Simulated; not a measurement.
# TiTeSe (P3m1): single point with PBE0

Aim: the single point of TiTeSe with PBE0.

Program: an electronic-structure code. These are calculated values, not measurements. Logs are shortened: lines on timing, memory, paths and dates and some standing lists are left out, and cuts for length are marked.

**1. The structure**

It takes space group P3m1 (No. 156, trigonal). The conventional cell has a = 3.685 Å, b = 3.685 Å, c = 6.635 Å, α = 90.00°, β = 90.00°, γ = 120.00°. Te (site symmetry 3m) is surrounded by 3 Ti at 2.79 Å. Around Se (site symmetry 3m) lie 3 Ti at 2.54 Å. Ti (site symmetry 3m) is surrounded by 3 Se at 2.54 Å and 3 Te at 2.79 Å.

The cell comes from a database or a generator and needn't be the stable form of this composition.

**2. Single point, PBE0**

input reads:

```
crystal:
  lattice:
    - [3.6851279116, 0.0, 0.0]
    - [-1.8425639558, 3.1914143876, 0.0]
    - [0.0, 0.0, 6.6347506049]
  atoms:
    - { symbol: Te, position: [0.6666666667, 0.3333333333, 0.25166794] }
    - { symbol: Se, position: [0.3333333333, 0.6666666667, 0.76961768] }
    - { symbol: Ti, position: [0.0, 0.0, 0.97871539] }
hamiltonian:
  xc: pbe0
  pseudopotentials: { kind: paw }
kpoints:
  mp_grid: { grid: [6, 6, 4] }
scf:
  occupations: { method: fermi_dirac, width: 0.05 }
output:
  forces: true
  stress: true
  eigenvalues: true
```

Potentials or basis: built-in PAW.

The program printed:

```text
Warning: output.stress: scf.convergence.dr2_threshold = 1e-7 eV (the SCF's general default) is looser than the 3e-10 eV advised for a printed stress (1e-10 eV for each atom of the cell: 3). What an SCF threshold leaves in a stress goes as its square root, and in the free energy as the threshold itself, and one threshold admits the most on a small cell: of the crystals measured, under no hybrid functional and no lock of the moments, on runs that ended without the residual-converged pass, on stresses that held no estimate of that error, the worst erred by over 100 MPa in a component at 1e-7 eV an atom and by under 5 at 1e-10. Set scf.convergence.dr2_threshold to 3e-10 eV or tighter. The threshold is an SCF's pass mark: one that does not reach it within its budget of iterations ends unconverged, or closes short of it on a stop that the run arms, and scf.convergence.dr2_threshold's page says what that costs each kind of run
Warning: output.stress: scf.exx.energy_threshold = 1e-6 eV is looser than the 3e-8 eV advised for a stress under a hybrid functional (1e-8 eV for each atom of the cell: 3). Every SCF of the exchange loop can meet its threshold on dr2 while the loop round them stops early: no threshold on dr2 bounds what that leaves in the stress. Set scf.exx.energy_threshold to 3e-8 eV or tighter. The threshold is the loop's pass mark: a loop that does not reach it within its budget of cycles ends unconverged, and scf.exx.energy_threshold's page has the law
GPUs: using 1 of 1 available (devices: 1).
Engine: dft, x86_64-unknown-linux-gnu
Pseudopotentials: kind: paw
Pseudopotential: Te, paw, valence charge 16, recommended cutoff 420 eV (normal), Te.paw
Pseudopotential: Se, paw, valence charge 16, recommended cutoff 420 eV (normal), Se.paw
Pseudopotential: Ti, paw, valence charge 12, recommended cutoff 420 eV (normal), Ti.paw
Functional definition: PBE0
  parameter a = 0.25
  parameter kappa = 0.804
  parameter beta = 0.06672455060314922
  exchange = (1 - a)*pbe_x(kappa = kappa, mu = beta*pi^2/3) + a*exact_x
  correlation = pbe_c(beta = beta)
device memory: the entry about to start is reckoned to put 0.8 GiB on a device that reports 35.7 GiB free (of which the cap on the GPU budget leaves the run 18.0 GiB)
GPU FFT provider: cuFFT
GPU libraries: cuBLAS 13.8.2, cuFFT 12.4.0, cuSOLVER 12.3.4
Crystal: 3 atoms, lattice volume = 78.030 Å³
Basis set: ecut = 420 eV, 1535 PW (Γ), exchange–correlation on 50×50×90 points (8 copies of the dense FFT grid, shifted against one another)
Bands: 27, of which v1, the nominal top of the filled ones, is band 22 counted from 1 (21 counted from 0)
Symmetry: 6 space group operations
Space group: P3m1 (ITA 156), of the structure as read, at distance tolerance 4.3e-5 Å
k-points: 24 of 144 (time reversal used)
Non-local potential: Te, projectors of the file, l = 0: 2, l = 1: 2, l = 2: 2, l = 3: 2
Non-local potential: Se, projectors of the file, l = 0: 2, l = 1: 2, l = 2: 3, l = 3: 1
Non-local potential: Ti, projectors of the file, l = 0: 3, l = 1: 2, l = 2: 3, l = 3: 1
PAW form: soft (Blöchl's): semilocal exchange-correlation on the pseudo side does not see the compensation charge
PAW frozen core: Te, regenerated for the run's functional, and the local potential with it (the file was generated under x = pbe(κ = 0.804, μ = 0.2195149727645171), c = pbe(β = 0.06672455060314922))
PAW frozen core: Se, regenerated for the run's functional, and the local potential with it (the file was generated under x = pbe(κ = 0.804, μ = 0.2195149727645171), c = pbe(β = 0.06672455060314922))
[... 93 lines left out ...]
SCF iter   3: F=—  HF=-14956.266783 eV  |F-HF|=—  |Δ(HF+E_count)|=  1.46e-10  Δρ=1.19e-6  dr2=1.45e-9  ethr=2.95e-12  ⟨swp⟩=3.5  Hψ=1340  notcnv=0
SCF iter   4: F=-14956.266783 eV  HF=-14956.266783 eV  |F-HF|=5.09e-11  |Δ(HF+E_count)|=  2.46e-10  Δρ=2.13e-7  dr2=6.08e-11  ethr=2.95e-12  ⟨swp⟩=3.0  Hψ=1232  notcnv=0
SCF 5 converged in 4 iterations: F = -14956.266783 eV  dr2 = 6.08e-11
  Residual-converged pass: ⟨swp⟩=3.8  Hψ=1741  notcnv=0  max |occ|·‖R‖ = 2.7e-7 eV (tolerance 2.7e-7 eV)  dr2=5.95e-11  dr2_onsite=4.13e-12  max |Δocc| = 3.2e-14
hybrid outer 4: dexx = +4.057e-9 eV, tail = 1.38e-9 eV, Δε = 5.12e-5 eV (about 3.62e-6 eV left of the loop's levels), ΔF = 4.69e-4 eV/Å (tail 9.24e-5)
hybrid SCF converged: 4 outer / 27 inner (+11 warm-up), last move |dexx| = 4.06e-9 eV, tail = 1.38e-9 eV
Stability not checked: this state was not tested for a lower state beside it, because the functional holds exact exchange (a hybrid, or Hartree-Fock), whose exchange loop this test does not read (fock_operator; see scf.lower_state_search)
Free energy (F): -14956.266783 eV
Frozen-core exchange: fock
Harris-Foulkes:  -14956.266783 eV  (|F-HF|=5.09e-11)
Internal energy: -14956.264613 eV  (E = F + TS)
E sigma→0 (E₀):  -14956.265698 eV
Entropy (-TS):   -0.002171 eV (-0.724 meV/atom)
Fermi energy:    9.319174 eV
--- Per-component energies (eV) ---
  E_band       = -971.791953
  E_kinetic    = 568.978975
  E_local      = -5102.206383  (includes V_loc(G=0)·N_el)
  E_nonlocal   = -903.197101
  E_hartree    = 2622.017711
  E_xc         = -252.112753
  E_vxc        = -251.471195  (∫ρ·V_xc dr)
  E_exx        = -171.071515  (= α·E_x^exact, valence–valence)
  E_paw        = -7526.205640  (= ΣΔE_a)
  E_vpaw       = -185.788119  (= ΣTr[D̂ρ^β])
  E_aug_tail   = -0.000663  (compensation charges beyond the density's cutoff)
  E_ewald      = -4191.035883
  E_core_change = -1.431361  (= ΣΔE_core)
  E_smearing   = -0.002171  (= −TS)
  E_closure    = 0.000000  (closes the sum)
  Σ components = -14956.266783   (vs F -14956.266783, Δ=0.00e0)
--- Forces (eV/Å), atoms counted from 1 ---
  atom   1  Te     0.00000000     0.00000000    -0.22697692
  atom   2  Se     0.00000000    -0.00000000     0.04992659
  atom   3  Ti     0.00000000    -0.00000000     0.17706089
  max |Σ_I F_I| component: 1.06e-5 eV/Å
--- Stress (GPa, compression-positive) ---
       -1.546009       0.000000      -0.000000
        0.000000      -1.546009       0.000000
       -0.000000       0.000000      -0.478145
  P = ⅓ Tr σ = -1.1901 GPa (-11.901 kbar)
--- Band table (eV; the first three rows and the last of 24) ---
  k-point 0: bands = ["-54.3012", "-43.0189", "-43.0189", "-43.0104", "-43.0104", "-43.0066", "-30.5284", "-30.5284", "-30.4720", "-30.4720", "-30.4511", "-28.8825", "-28.8825", "-28.8557", "-6.6020", "-4.3486", "2.6662", "5.5164", "5.5164", "7.8202", "9.8115", "9.8115", "10.0580", "10.0580", "10.6123", "13.1052", "13.1052"]
  k-point 1: bands = ["-54.3012", "-43.0189", "-43.0189", "-43.0104", "-43.0104", "-43.0066", "-30.5284", "-30.5284", "-30.4719", "-30.4719", "-30.4511", "-28.8825", "-28.8825", "-28.8557", "-6.5577", "-4.4595", "3.1524", "5.5263", "5.5263", "6.8064", "9.7820", "9.7820", "10.0236", "10.0236", "10.8574", "13.2111", "13.2111"]
  k-point 2: bands = ["-54.3012", "-43.0189", "-43.0189", "-43.0104", "-43.0104", "-43.0066", "-30.5284", "-30.5284", "-30.4719", "-30.4719", "-30.4511", "-28.8825", "-28.8825", "-28.8558", "-6.5098", "-4.5710", "3.9293", "5.5363", "5.5363", "5.6590", "9.7475", "9.7475", "9.9965", "9.9965", "10.9815", "13.3165", "13.3165"]
  k-point 23: bands = ["-54.2956", "-43.0182", "-43.0179", "-43.0106", "-43.0103", "-43.0059", "-30.5231", "-30.5182", "-30.4797", "-30.4766", "-30.4440", "-28.9346", "-28.9341", "-28.8319", "-5.4592", "-2.7951", "3.5587", "3.8177", "3.8368", "4.9167", "5.9502", "6.0450", "10.8293", "10.9250", "10.9329", "12.1813", "13.0764"]
```

Wall time 53 s (1 × NVIDIA H100 80GB HBM3 with 2 threads of AMD EPYC 7R13 (Zen 3), shared host); peak memory 3.6 GiB.

Results:

```yaml
Free_energy: -14956.2668 eV
Pressure: -1.2 GPa
Largest_force: 0.227 eV/Å
Band_gap_on_the_k_mesh: none (metal or under the smearing width)
```

Forces on the atoms (eV/Å):
```
Te   0.000  0.000 -0.227
Se   0.000  0.000  0.050
Ti   0.000  0.000  0.177
```

Levels at points of the mesh, in eV from the Fermi level:
| k point | band 18 | band 19 | band 20 | band 21 | band 22 | band 23 | band 24 | band 25 | band 26 | band 27 |
| --- | --- | --- | --- | --- | --- | --- | --- | --- | --- | --- |
| (0.00, 0.00, 0.00) | -3.80 | -3.80 | -1.50 | 0.49 | 0.49 | 0.74 | 0.74 | 1.29 | 3.79 | 3.79 |
| (0.00, 0.00, -0.50) | -3.78 | -3.78 | -3.66 | 0.43 | 0.43 | 0.68 | 0.68 | 1.66 | 4.00 | 4.00 |
| (0.00, -0.50, 0.00) | -5.45 | -4.16 | -3.91 | -3.54 | -2.06 | 0.24 | 1.74 | 2.14 | 3.11 | 3.72 |
| (0.00, -0.50, -0.50) | -5.94 | -3.97 | -3.96 | -2.69 | -1.88 | -0.27 | 1.73 | 2.10 | 3.35 | 3.76 |

Caveat: this functional lacks dispersion, which binds the layers, so the pressure and a relaxed spacing across them are unreliable; the PAW data sets come from PBE, with cores solved anew for the run's functional, which leaves a small shift of forces and pressure; the thresholds are loose for stress. Spin-orbit coupling is left out, which matters for the levels of Te.
